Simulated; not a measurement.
## SiO$_{2}$: enthalpy under pressure, worked through

Level of theory: DFT LDA, scalar-relativistic, plane waves, PAW. Run with 420 eV cutoff, 4×6×6 k-mesh, Gaussian smearing of 0.02 eV, no spin polarisation.

Reference structure (relaxed):

```yaml
crystal:
  lattice:
    - [8.25299, 0.00000, 0.00000]
    - [0.00000, 4.38129, 2.47879]
    - [0.00000, -4.38129, 2.47879]
  atoms:
    - { symbol: Si, position: [0.93736, 0.66900, 0.33996] }
    - { symbol: Si, position: [0.43736, 0.33996, 0.66900] }
    - { symbol: Si, position: [0.56264, 0.66900, 0.33996] }
    - { symbol: Si, position: [0.06264, 0.33996, 0.66900] }
    - { symbol: O, position: [0.00000, 0.60371, 0.60371] }
    - { symbol: O, position: [0.54309, 0.03207, 0.46431] }
    - { symbol: O, position: [0.25000, 0.26080, 0.57509] }
    - { symbol: O, position: [0.45691, 0.46431, 0.03207] }
    - { symbol: O, position: [0.75000, 0.57509, 0.26080] }
    - { symbol: O, position: [0.04309, 0.46431, 0.03207] }
    - { symbol: O, position: [0.50000, 0.60371, 0.60371] }
    - { symbol: O, position: [0.95691, 0.03207, 0.46431] }
```

Cell and atoms were relaxed at each target pressure within the start's symmetry (Ama2), at zero temperature; other phases can be more stable under pressure. H = E + PV with P the target; E is the free energy at the smearing used, whose derivative the pressure is, per atom and counted from zero pressure.

| P (GPa) | V (Å³/atom) | E − E0 (meV) | H − H0 (meV) |
| --- | --- | --- | --- |
| 0 | 14.938 | 0.0 | 0.0 |
| 2 | 13.780 | 6.5 | 178.5 |
| 5 | 12.598 | 31.1 | 424.2 |
| 10 | 11.455 | 82.8 | 797.8 |
| 20 | 10.183 | 197.7 | 1468.9 |

**Question.** Thermodynamics gives dH/dP = V along a relaxed path. Integrate V over P by the trapezoid rule and compare with the computed enthalpies.

**Answer.** With 1 eV/Å³ = 160.22 GPa, each step adds the mean volume times ΔP / 160.22:
```
P (GPa)  ∫V dP (meV) H − H0 (meV) difference (meV)
      2        179.2         178.5               0.7
      5        426.2         424.2               2.0
     10        801.5         797.8               3.8
     20       1476.8        1468.9               7.9
```

V(P) curves upward, so the trapezoid rule runs high; integrating a smooth curve through the same points puts that excess at about 6.8 meV at 20 GPa, against the 7.9 meV found.

**Question.** At 20 GPa, how much of the enthalpy change is stored energy and how much is the PV term?

**Answer.** E rises by 198 meV/atom and PV is 20 × 10.183 / 160.22 = 1271 meV/atom, so PV makes 87 % of ΔH. So between rival structures at high pressure a small difference in volume can outweigh the difference in energy: 1 % of this volume is worth 12.7 meV/atom at this pressure.

**Question.** What bulk modulus do the lowest pressures give?

**Answer.** From the pressures that the runs reached, -1.99 GPa (16.643 Å³) and 1.95 GPa (13.780 Å³), B = −ΔP/Δln V = 3.94 / 0.1888 = 21 GPa, a mean over that range. Where layers or molecules are held by dispersion forces, this functional describes the zero-pressure volume and B poorly.

**Question.** The gap is 5.351 eV at -1.99 GPa and 5.856 eV at 1.95 GPa. What pressure coefficient and volume deformation potential follow?

**Answer.** dE_g/dP = 128.1 meV/GPa, and a_V = dE_g/d ln V = −B dE_g/dP = -2.68 eV. If the edges move to other points of the zone within the range, this is a mean of two slopes. Gaps are Kohn–Sham gaps over the whole zone.

This form isn't the usual stable structure of the compound.

Cost: 6 runs of about 51 core-minutes in all, on Intel Xeon Processor @ 2.50GHz (Skylake/Cascade Lake) (shared hosts).